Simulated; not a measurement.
A calculation with the unnamed code. Plane-wave DFT: natural occupations of the f shells on orthogonalised atomic orbitals at the end of the run, rising, by spin; atoms or cell relaxed as the task says.

```
cell
1.0
     7.1255    0.0000    0.0000
     0.0000    7.1255    0.0000
     0.0000    0.0000    7.1255
Eu Ge Li S
2 2 4 8
Direct
  0.4244 0.9352 0.7770
  0.3027 0.5159 0.2210
  0.8583 0.8704 0.0123
  0.9254 0.2427 0.4590
  0.0982 0.3060 0.8504
  0.6654 0.4290 0.9299
  0.2693 0.9958 0.1995
  0.7636 0.6508 0.4393
  0.5872 0.7281 0.1005
  0.4559 0.5669 0.6487
  0.9750 0.9483 0.3343
  0.8109 0.1107 0.8418
  0.0970 0.7072 0.9065
  0.4178 0.2985 0.5181
  0.3541 0.2172 0.0120
  0.8876 0.4125 0.2143
```

Starting moments (μB): Eu number 1 7.46, Eu number 2 7.46; others 0.

| quantity | value |
| --- | --- |
| cell charge | 0 e |
| spin | collinear |
| scf start | atoms |
| lower state search | off |
| functional | PBEsol |
| wave cutoff | 420 eV |
| k mesh | 1, 1, 1 |
| k shift | 0, 0, 0 mesh steps |
| gaussian smearing | 0.05 eV |
| task | relax cell and atoms |

Results:

```tsv
shell atom	shell element	shell spin	shell occupation 1 (e)	shell occupation 2 (e)	shell occupation 3 (e)	shell occupation 4 (e)	shell occupation 5 (e)	shell occupation 6 (e)	shell occupation 7 (e)
1	Eu	up	0.86	0.95	0.99	1	1	1	1
1	Eu	down	0	0	0	0.01	0.01	0.01	0.01
2	Eu	up	0.83	0.96	0.99	0.99	1	1	1
2	Eu	down	0	0	0.01	0.01	0.01	0.01	0.01
```

Caveats: 4f shell without a U, which puts 4f levels too near the Fermi level; coarse k mesh; occupations loosely converged; open f or d shells may hold a state above the lowest.

Run times: of two timed runs behind this (PBEsol cell relaxation; inputs of 8 to 16 atoms), the shorter took 29 s of wall time and the longer 32 s, on 8 threads of Arm Neoverse V2. Launch command: `dft run input.yaml --threads 8 --pin off --max-ram 14336MiB --backend cpu --events-out ev --progress --plain --runs-dir out`. The hosts were shared with other jobs. The program was a development build.
